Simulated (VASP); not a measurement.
# ZnO (P6_3mc) in VASP: notebook, part 2 of 2

VASP 6.6.1. The steps go on from the part before.

## Step 3: Relaxation of cell and atoms, PBEsol

This run uses another cell than the first one, of 12.01 Å³/atom, 1.020 times its volume.

The input, INCAR:

```
SYSTEM = ZnO
ALGO = Normal
EDIFF = 1E-7
EDIFFG = -0.01
ENCUT = 600
GGA = PS
IBRION = 2
ISIF = 3
ISMEAR = 0
LASPH = .TRUE.
LCHARG = .FALSE.
LREAL = .FALSE.
LWAVE = .FALSE.
NELM = 100
NSW = 80
PREC = Accurate
SIGMA = 0.05
```

The input, KPOINTS:

```
k-points
0
G
  12 12 6
  0 0 0
```

The input, POSCAR:

```
ZnO
1.0
    3.2601941478      0.0000000000      0.0000000000
   -1.6300970739      2.8234109532      0.0000000000
    0.0000000000      0.0000000000      5.2210884991
Zn O
2 2
Direct
    0.3333333333      0.6666666667      0.0000000000
    0.6666666667      0.3333333333      0.5000000000
    0.3333333333      0.6666666667      0.3821000000
    0.6666666667      0.3333333333      0.8821000000
```

Potentials or basis: VASP PAW PBE potentials, release 64 (Zn, O).

Launch:

```bash
> cat potpaw_PBE.64/Zn/POTCAR potpaw_PBE.64/O/POTCAR > POTCAR
> mpirun -np 1 vasp_std > vasp.out
```

OUTCAR:

```text
SYSTEM = ZnO
   EDIFF = 1E-7
   EDIFFG = -0.01
   ENCUT = 600
   GGA = PS
   IBRION = 2
   ISIF = 3
   ISMEAR = 0
   LASPH = .TRUE.
   LREAL = .FALSE.
   NELM = 100
   NSW = 80
   PREC = Accurate

 ion  position               nearest neighbor table
   1  0.333  0.667  0.000-   4 1.98   4 1.98   4 1.98   3 1.99
   2  0.667  0.333  0.500-   3 1.98   3 1.98   3 1.98   4 1.99
   3  0.333  0.667  0.382-   2 1.98   2 1.98   2 1.98   1 1.99
   4  0.667  0.333  0.882-   1 1.98   1 1.98   1 1.98   2 1.99

  LATTYP: Found a hexagonal cell.
 ALAT       =     3.2601941478
 C/A-ratio  =     1.6014655148

  Lattice vectors:

 A1 = (   3.2601941478,   0.0000000000,   0.0000000000)
 A2 = (  -1.6300970739,   2.8234109532,   0.0000000000)
 A3 = (   0.0000000000,   0.0000000000,   5.2210884991)

Analysis of symmetry for initial positions (statically):
=====================================================================
 Subroutine PRICEL returns:
 Original cell was already a primitive cell.

 Routine SETGRP: Setting up the symmetry group for a
 hexagonal supercell.

 Subroutine GETGRP returns: Found 12 space group operations
 (whereof  6 operations were pure point group operations)
 out of a pool of 24 trial point group operations.

The static configuration has the point symmetry C_3v.
 The point group associated with its full space group is C_6v.

Analysis of symmetry for dynamics (positions and initial velocities):
=====================================================================
 Subroutine PRICEL returns:
 Original cell was already a primitive cell.

 Routine SETGRP: Setting up the symmetry group for a
 hexagonal supercell.

 Subroutine GETGRP returns: Found 12 space group operations
 (whereof  6 operations were pure point group operations)
 out of a pool of 24 trial point group operations.

The dynamic configuration has the point symmetry C_3v.
 The point group associated with its full space group is C_6v.

 Subroutine INISYM returns: Found 12 space group operations
 (whereof  6 operations are pure point group operations),
 and found     1 'primitive' translations

----------------------------------------------------------------------------------------

                                     Primitive cell

  volume of cell :      48.0594

  direct lattice vectors                    reciprocal lattice vectors
     3.260194148  0.000000000  0.000000000     0.306730199  0.177090763  0.000000000
    -1.630097074  2.823410953  0.000000000     0.000000000  0.354181526  0.000000000
     0.000000000  0.000000000  5.221088499     0.000000000  0.000000000  0.191530942

  length of vectors
     3.260194148  3.260194148  5.221088499     0.354181526  0.354181526  0.191530942

  position of ions in fractional coordinates (direct lattice)
     0.333333333  0.666666667  0.000000000
     0.666666667  0.333333333  0.500000000
     0.333333333  0.666666667  0.382100000
     0.666666667  0.333333333  0.882100000

  ion indices of the primitive-cell ions
   primitive index   ion index
                 1           1
                 2           2
[... 53 lines left out ...]
  0.250000  0.000000  0.166667     12.000000
  0.333333  0.000000  0.166667     12.000000
 [... further k-points ...]
   k-points           NKPTS =     76   k-points in BZ     NKDIM =     76   number of bands    NBANDS=     22
   number of dos      NEDOS =    301   number of ions     NIONS =      4
   total plane-waves  NPLWV =  32928
   dimension x,y,z NGX =    28 NGY =   28 NGZ =   42
   dimension x,y,z NGXF=    56 NGYF=   56 NGZF=   84
   ions per type =               2   2
   NGX,Y,Z   is equivalent  to a cutoff of  14.28, 14.28, 13.37 a.u.
   NGXF,Y,Z  is equivalent  to a cutoff of  28.56, 28.56, 26.75 a.u.
 SYSTEM =  ZnO
   PREC   = accura    normal or accurate (medium, high low for compatibility)
   ISTART =      0    job   : 0-new  1-cont  2-samecut
   ICHARG =      2    charge: 1-file 2-atom 10-const
   ISPIN  =      1    spin polarized calculation?
   LNONCOLLINEAR =      F non collinear calculations
   LSORBIT =      F    spin-orbit coupling
   LASPH  =      T    aspherical Exc in radial PAW
   ENCUT  =  600.0 eV  44.10 Ry    6.64 a.u.   6.51  6.51 10.43*2*pi/ulx,y,z
   NELM   =    100;   NELMIN=  2; NELMDL= -5     # of ELM steps
   EDIFF  = 0.1E-06   stopping-criterion for ELM
   LREAL  =      F    real-space projection
   EDIFFG = -.1E-01   stopping-criterion for IOM
   NSW    =     80    number of steps for IOM
   IBRION =      2    ionic relax: 0-MD 1-quasi-New 2-CG
   NFREE  =      1    steps in history (QN), initial steepest desc. (CG)
   ISIF   =      3    stress and relaxation
   ISYM   =      2    0-nonsym 1-usesym 2-fastsym
   POTIM  = 0.5000    time-step for ionic-motion
   TEBEG  =    0.0;   TEEND  =   0.0 temperature during run
   PSTRESS=    0.0 pullay stress
   NELECT =      36.0000    total number of electrons
   NUPDOWN=      -1.0000    fix difference up-down
   EMIN   =  10.00;   EMAX   =-10.00  energy-range for DOS
   EFERMI =   0.00;   METHOD = LEGACY
   ISMEAR =     0;   SIGMA  =   0.05  broadening in eV -4-tet -1-fermi 0-gaus
   EFERMI_NEDOS =   21; number of points for ismear=-14 and -15
   IALGO  =     38    algorithm
   IMIX   =      4    mixing-type and parameters
     AMIX     =   0.40;   BMIX     =  1.00
     AMIX_MAG =   1.60;   BMIX_MAG =  1.00
  volume/ion in A,a.u.               =      12.01        81.08
  Fermi-wavevector in a.u.,A,eV,Ry     =   1.486789  2.809625 30.076260  2.210543
  Thomas-Fermi vector in A             =   2.600032
   LORBIT       =      0    0 simple, 1 ext, 2 COOP (PROOUT), +10 PAW based schemes
   GGA     = PS    functional components
   LHFCALC =     F    Hartree Fock is set to
   AEXX    =    0.0000 exact exchange contribution
   IVDW    =     0    specifies the selected vdW correction
   LEPSILON=     F    determine dielectric tensor
   LRPA    =     F    only Hartree local field effects (RPA)
 conjugate gradient relaxation of ions
 non-spin polarized calculation
 Gauss-broadening in eV      SIGMA  =   0.05
  energy-cutoff  :      600.00
  volume of cell :       48.06
 maximum number of plane-waves:      1641
 NGX is ok and might be reduce to    28
   NGX = 13   NGY = 13   NGZ = 21

--------------------------------------- Ionic step        1  -------------------------------------------

 number of electron      36.0000011 magnetization

 Free energy of the ion-electron system (eV)
  ---------------------------------------------------
  ext. energy  EPLUGINS =         0.00000000
  ---------------------------------------------------
  free energy    TOTEN  =       -19.41150483 eV

  energy without entropy =      -19.41150483  energy(sigma->0) =      -19.41150483

------------------------ aborting loop because EDIFF is reached ----------------------------------------

  FORCE on cell =-STRESS in cart. coord.  units (eV):
  Direction    XX          YY          ZZ          XY          YZ          ZX
  --------------------------------------------------------------------------------------
  -------------------------------------------------------------------------------------
  Total       -0.6418000     -0.6418000     -0.5187314      0.0000000     -0.0000000      0.0000000
  in kB      -21.3959547    -21.3959547    -17.2931660      0.0000000     -0.0000000      0.0000000
  external PRESSURE =     -20.0283585 kB  Pullay stress =       0.0000000 kB
[... 291 lines left out ...]
--------------------------------------- Ionic step        9  -------------------------------------------

 number of electron      36.0000004 magnetization

 Free energy of the ion-electron system (eV)
  ---------------------------------------------------
  ext. energy  EPLUGINS =         0.00000000
  ---------------------------------------------------
  free energy    TOTEN  =       -19.41679889 eV

  energy without entropy =      -19.41679889  energy(sigma->0) =      -19.41679889

 E-fermi :   1.3033     XC(G=0): -11.2104

 val. band max:        1.0927100680   @ k =   0.0000   0.0000   0.0000
 cond. band min:       1.7757685595   @ k =   0.0000   0.0000   0.0000
 fundamental gap:      0.6830584915
 Fermi energy:         1.3033454975

 k-point     1 :       0.0000    0.0000    0.0000
  band No.  band energies     occupation
      1     -16.9901      2.00000
      2     -16.2436      2.00000
      3      -4.6722      2.00000
      4      -4.6463      2.00000
      5      -4.6463      2.00000
      6      -4.6052      2.00000
[... 589 lines left out ...]
     21       9.3034      0.00000
     22       9.8622      0.00000

 [... further k-points ...]

------------------------ aborting loop because EDIFF is reached ----------------------------------------

  FORCE on cell =-STRESS in cart. coord.  units (eV):
  Direction    XX          YY          ZZ          XY          YZ          ZX
  --------------------------------------------------------------------------------------
  -------------------------------------------------------------------------------------
  Total       -0.0086942     -0.0086942      0.0074680      0.0000000      0.0000000     -0.0000000
  in kB       -0.2939892     -0.2939892      0.2525251      0.0000000      0.0000000     -0.0000000
  external PRESSURE =      -0.1118178 kB  Pullay stress =       0.0000000 kB
[... 19 lines left out ...]
  FREE ENERGIE OF THE ION-ELECTRON SYSTEM (eV)
  ---------------------------------------------------
  free  energy   TOTEN  =       -19.4167988949 eV

  energy  without entropy=      -19.4167988949  energy(sigma->0) =      -19.41679889

 reached required accuracy - stopping structural energy minimisation
```

CONTCAR:

```text
ZnO
   1.00000000000000
     3.2361650146486034    0.0000000000000000   -0.0000000000000000
    -1.6180825073243017    2.8026011134613857    0.0000000000000000
     0.0000000000000000   -0.0000000000000000    5.2241774623660442
  Zn              O
     2     2
Direct
     0.3333333332999970    0.6666666667000030    0.0016253018615161
     0.6666666667000030    0.3333333332999970    0.5016253018615161
     0.3333333332999970    0.6666666667000030    0.3804746981384852
     0.6666666667000030    0.3333333332999970    0.8804746981384851

  0.00000000E+00  0.00000000E+00  0.00000000E+00
  0.00000000E+00  0.00000000E+00  0.00000000E+00
  0.00000000E+00  0.00000000E+00  0.00000000E+00
  0.00000000E+00  0.00000000E+00  0.00000000E+00
```

Wall time 3.2 min (1 thread of Intel Xeon 6975P-C (Granite Rapids), shared host); peak memory 0.24 GiB.

What came out:

```yaml
Free_energy: -19.4168 eV
Relaxed_volume: 11.85 Å³/atom
Relaxed_cell: a = 3.236 Å, b = 3.236 Å, c = 5.224 Å, α = 90.00°, β = 90.00°, γ = 120.00°
Space_group_after_relaxing_to_0.05_Å: P6_3mc (No. 186)
Energy_gained_by_relaxing: 1.3 meV/atom
Ionic_steps: 9
Pressure_after_relaxing: 0.0 GPa
Band_gap_on_the_k_mesh: 0.68 eV, direct
```

Forces on the atoms (eV/Å):
```
Zn   0.000  0.000 -0.003
Zn   0.000  0.000 -0.003
O    0.000  0.000  0.003
O    0.000  0.000  0.003
```

The path:
```
step  energy change (eV)  largest force (eV/Å)  pressure (GPa)  volume (Å³)
   1              0.0000                0.0350           -2.00        48.06
   2             -0.0035                0.0274            1.08        47.02
   3             -0.0046                0.0300            0.06        47.35
   4             -0.0046                0.0299            0.02        47.37
   5             -0.0048                0.0223            0.02        47.37
   6             -0.0052                0.0005           -0.04        47.38
   7             -0.0053                0.0121           -0.02        47.39
   8             -0.0052                0.0123            0.02        47.37
   9             -0.0053                0.0028           -0.01        47.38
```

Final structure:
```cif
data_structure
_symmetry_space_group_name_H-M 'P 1'
_symmetry_Int_Tables_number 1
_cell_length_a 3.2362
_cell_length_b 3.2362
_cell_length_c 5.2242
_cell_angle_alpha 90.000
_cell_angle_beta 90.000
_cell_angle_gamma 120.000
_cell_volume 47.38
loop_
_atom_site_label
_atom_site_type_symbol
_atom_site_fract_x
_atom_site_fract_y
_atom_site_fract_z
_atom_site_occupancy
Zn1 Zn 0.33333 0.66667 0.00163 1
Zn2 Zn 0.66667 0.33333 0.50163 1
O1 O 0.33333 0.66667 0.38047 1
O2 O 0.66667 0.33333 0.88047 1
```

Caveat: the PAW data sets were made with another functional, which shifts forces and pressure a little. Expect the measured gap to be larger: semilocal functionals such as PBEsol lack the derivative discontinuity.

## Step 4: Single point, PBEsol (atom 3 (O) moved 0.08 Å along y)

The input, INCAR:

```
PREC = Accurate
ENCUT = 520
EDIFF = 1E-6
ISMEAR = 0
SIGMA = 0.05
LREAL = False
LASPH = True
NELM = 100
ALGO = Fast
ISIF = 2
LWAVE = False
LCHARG = False
GGA = PS
NBANDS = 26
```

The input, KPOINTS:

```
Automatic mesh
0
Gamma
  12 12 6
```

The input, POSCAR:

```
ZnO
1.0
    3.2300271139      0.0000000000      0.0000000000
   -1.6150135569      2.7972855355      0.0000000000
    0.0000000000      0.0000000000      5.2143701360
Zn O
2 2
Direct
    0.3333333333      0.6666666667      0.0015876069
    0.6666666667      0.3333333333      0.5015876069
    0.3476329104      0.6952658207      0.3805123931
    0.6666666667      0.3333333333      0.8805123931
```

Potentials or basis: VASP PAW PBE potentials, release 64 (Zn, O).

Launch:

```bash
> cat potpaw_PBE.64/Zn/POTCAR potpaw_PBE.64/O/POTCAR > POTCAR
> mpirun -np 1 vasp_std > vasp.out
```

OUTCAR:

```text
PREC = Accurate
   ENCUT = 520
   EDIFF = 1E-6
   ISMEAR = 0
   LREAL = False
   LASPH = True
   NELM = 100
   ISIF = 2
   GGA = PS

 ion  position               nearest neighbor table
   1  0.333  0.667  0.002-   4 1.97   4 1.97   4 1.97   3 1.98
   2  0.667  0.333  0.502-   3 1.89   4 1.98   3 2.01   3 2.01
   3  0.348  0.695  0.381-   2 1.89   1 1.98   2 2.01   2 2.01
   4  0.667  0.333  0.881-   1 1.97   1 1.97   1 1.97   2 1.98

  LATTYP: Found a hexagonal cell.
 ALAT       =     3.2300271139
 C/A-ratio  =     1.6143425278

  Lattice vectors:

 A1 = (   3.2300271139,   0.0000000000,   0.0000000000)
 A2 = (  -1.6150135569,   2.7972855355,   0.0000000000)
 A3 = (   0.0000000000,   0.0000000000,   5.2143701360)

Analysis of symmetry for initial positions (statically):
=====================================================================
 Subroutine PRICEL returns:
 Original cell was already a primitive cell.

 Routine SETGRP: Setting up the symmetry group for a
 hexagonal supercell.

 Subroutine GETGRP returns: Found  2 space group operations
[... 169 lines left out ...]
  energy without entropy =      -19.38042260  energy(sigma->0) =      -19.38042260

 E-fermi :   1.3722     XC(G=0): -11.2410

 val. band max:        1.1510601238   @ k =   0.0000   0.0000   0.0000
 cond. band min:       1.8442895782   @ k =   0.0000   0.0000   0.0000
 fundamental gap:      0.6932294545
 Fermi energy:         1.3721976125

 k-point     1 :       0.0000    0.0000    0.0000
  band No.  band energies     occupation
      1     -16.9878      2.00000
      2     -16.2322      2.00000
      3      -4.7303      2.00000
      4      -4.6507      2.00000
      5      -4.5963      2.00000
      6      -4.5764      2.00000
[... 685 lines left out ...]
     25      14.0013      0.00000
     26      15.4623      0.00000

 [... further k-points ...]

------------------------ aborting loop because EDIFF is reached ----------------------------------------

  FORCE on cell =-STRESS in cart. coord.  units (eV):
  Direction    XX          YY          ZZ          XY          YZ          ZX
  --------------------------------------------------------------------------------------
  -------------------------------------------------------------------------------------
  Total       -0.3237166      1.1391685      0.3123259      0.0000000      0.4560376      0.0000000
  in kB      -11.0085658     38.7394736     10.6212041      0.0000000     15.5083794      0.0000000
  external PRESSURE =      12.7840373 kB  Pullay stress =       0.0000000 kB

 VOLUME and BASIS-vectors are now :
 -----------------------------------------------------------------------------
  energy-cutoff  :      520.00
  volume of cell :       47.11
      direct lattice vectors                 reciprocal lattice vectors
     3.230027114  0.000000000  0.000000000     0.309594924  0.178744713  0.000000000
    -1.615013557  2.797285535  0.000000000     0.000000000  0.357489426  0.000000000
     0.000000000  0.000000000  5.214370136     0.000000000  0.000000000  0.191777717

 POSITION                                       TOTAL-FORCE (eV/Angst)
 -----------------------------------------------------------------------------------
     -0.00000      1.86486      0.00828         0.000000      0.001631      0.013371
      1.61501      0.93243      2.61546         0.000000      0.720872      0.064573
      0.00000      1.94486      1.98413        -0.000000     -0.800901     -0.080506
      1.61501      0.93243      4.59132         0.000000      0.078399      0.002562
 -----------------------------------------------------------------------------------
    total drift:                               -0.000001     -0.000108      0.001406

  FREE ENERGIE OF THE ION-ELECTRON SYSTEM (eV)
  ---------------------------------------------------
  free  energy   TOTEN  =       -19.3804226039 eV

  energy  without entropy=      -19.3804226039  energy(sigma->0) =      -19.38042260
```

stdout:

```text
POSCAR found type information on POSCAR ZnO
 POSCAR found :  2 types and       4 ions
 scaLAPACK will be used
 -----------------------------------------------------------------------------
|                                                                             |
|                                                                             |
|     You enforced a specific xc type in the INCAR file but a different       |
|     I HOPE YOU KNOW WHAT YOU ARE DOING!                                     |
|                                                                             |
 -----------------------------------------------------------------------------

 LDA part: xc-table for (Slater+PW92), standard interpolation
 POSCAR, INCAR and KPOINTS ok, starting setup
 FFT: planning ... GRIDC
 FFT: planning ... GRID_SOFT
 FFT: planning ... GRID
 WAVECAR not read
 entering main loop
```

It took 78 s on 1 thread of Intel Xeon 6975P-C (Granite Rapids), shared host; peak memory 0.34 GiB.

What came out:

```
Free energy            : -19.3804 eV
Pressure               : 1.3 GPa
Largest force          : 0.805 eV/Å
Band gap on the k mesh : 0.69 eV, direct
```

Forces in eV/Å, atoms in the order of the input:
```
Zn   0.000  0.002  0.013
Zn   0.000  0.721  0.065
O    0.000 -0.801 -0.081
O    0.000  0.078  0.003
```

Stress tensor (GPa, compression positive):
```
-1.10  0.00  0.00
 0.00  3.87  1.55
 0.00  1.55  1.06
```

Caveat: the PAW data sets were made with another functional, which shifts forces and pressure a little.

## Step 5: The runs side by side

```csv
task,cell,cutoff (eV),gap on the mesh (eV),pressure (GPa)
single point,"P6_3mc, 11.78 Å³/atom",520,0.69,1.0
relaxation of cell and atoms,relaxed,600,0.68,0.0
single point,atom 3 (O) moved 0.08 Å along y,520,0.69,1.3
```

Alike in all rows: level PBEsol; potentials or basis VASP PAW PBE potentials, release 64 (Zn, O); no spin polarisation; k mesh 12 × 12 × 6; smearing gaussian 0.05 eV.

Caveats: the PAW data sets were made with another functional, which shifts forces and pressure a little.

Absolute energies hang on the potentials; compare differences alone.

## Step 6: Against experiment

Step 2. Against the measured gap of ZnO, 3.37 eV (quoted in “Electronic structure of alkaline earth and post-transition metal oxides”, 2009, arxiv:0908.1581), the calculated 0.69 eV is off by -2.68 eV. So large a miss can be the level of theory's own, or it may mean another phase, state or a wrong row. The value is that of PBEsol, without temperature or zero-point motion. Semilocal functionals fall short of measured gaps as a rule.
